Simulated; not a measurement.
SiH3Cl on a (100) slab of Ta (Fm-3m (No. 225)), 4 planes, outer planes Ta (top) and Ta (bottom), 1 a cell of 35.0 Å², relaxed and still whole (its atoms last):

```yaml
crystal:
  lattice:
    - [5.91368, 0.00000, 0.00000]
    - [0.00000, 5.91368, 0.00000]
    - [0.00000, 0.00000, 26.85641]
  atoms:
    - { symbol: Ta, position: [0.25000, 0.25000, 0.29788] }
    - { symbol: Ta, position: [0.25000, 0.75000, 0.29788] }
    - { symbol: Ta, position: [0.75000, 0.25000, 0.29788] }
    - { symbol: Ta, position: [0.75000, 0.75000, 0.29788] }
    - { symbol: Ta, position: [0.50000, 0.50000, 0.37573] }
    - { symbol: Ta, position: [0.50000, 0.00000, 0.37573] }
    - { symbol: Ta, position: [0.00000, 0.50000, 0.37573] }
    - { symbol: Ta, position: [0.00000, 0.00000, 0.37573] }
    - { symbol: Ta, position: [0.75029, 0.74999, 0.45875] }
    - { symbol: Ta, position: [0.75028, 0.25000, 0.45879] }
    - { symbol: Ta, position: [0.24973, 0.74999, 0.45875] }
    - { symbol: Ta, position: [0.24975, 0.25000, 0.45879] }
    - { symbol: Ta, position: [0.00003, 0.99952, 0.53426] }
    - { symbol: Ta, position: [0.00003, 0.50031, 0.53427] }
    - { symbol: Ta, position: [0.50003, 0.99989, 0.53405] }
    - { symbol: Ta, position: [0.50003, 0.50023, 0.53406] }
    - { symbol: Si, position: [0.99974, 0.25030, 0.73811] }
    - { symbol: Cl, position: [0.99944, 0.24943, 0.66093] }
    - { symbol: H, position: [0.79557, 0.37375, 0.75595] }
    - { symbol: H, position: [0.20890, 0.36529, 0.75589] }
    - { symbol: H, position: [0.99492, 0.01169, 0.75592] }
```

Level of theory: DFT PBE+D3(BJ), scalar-relativistic, plane waves, PAW. Cutoff 420 eV; k points 3×3×1 on the computed 21-atom cell (Γ-centred); Gaussian smearing, width 0.10 eV; no spin polarisation. The cell repeats along c with a dipole correction in the vacuum.

It binds with 0.23 eV a molecule against the clean slab and the free molecule (no zero-point or thermal terms); its shortest contact is Cl–Ta 3.71 Å. Take first-order desorption with no barrier to adsorption, no reaction on the face and an assumed prefactor of 10^13 s⁻¹.

(1) How long does a molecule stay at 400 K?

(2) Where does its peak lie in a desorption experiment heated at 5 K/s?

(3) Another start (random tilt) ends as H + H + H + SiCl with E_ads = -4.55 eV (negative is bound). What does this add?

Results:

(1) τ = ν⁻¹·exp(E/k_BT) with k_BT = 0.0345 eV: E/k_BT = 6.7, so τ ≈ 8×10^-11 s. At about one hit a site a second (10⁻⁶ mbar) the coverage is near τ × 1 s⁻¹, so a layer needs more than atmospheric pressure.

(2) The peak obeys E/(k_B·T_p²) = (ν/β)·exp(−E/k_BT_p). Solving gives T_p ≈ 91 K (E/k_BT_p = 29.4). An error of 0.1 eV in E moves it by about 39 K, and larger molecules have larger prefactors, which lowers it.

(3) The reacted state lies 4.32 eV below the whole molecule, and a relaxation reached it with no barrier from that start. The whole molecule may then be a precursor, and τ and T_p above hold only if it doesn't react first.

The reference crystal is the fcc form of Ta, which isn't its usual structure.

Wall-clock times, where recorded: PBE+D3(BJ) cell relaxation, 4 s; PBE+D3(BJ) single point (3 runs, 5 to 21 atoms), 2 to 21 s each; PBE+D3(BJ) relaxation (4 runs, 5 to 21 atoms), 32 s to 23 min each. They ran on 4 threads of AMD EPYC 7R43 (Zen 3) or Arm Neoverse V1. Launch command of the longest: `dft run input.yaml --threads 4 --pin off --max-ram 12288MiB --backend cpu --events-out ev --progress --plain --runs-dir out`. This isn't a like-for-like benchmark. The hosts were shared, so the times are rough. The program was a development build.
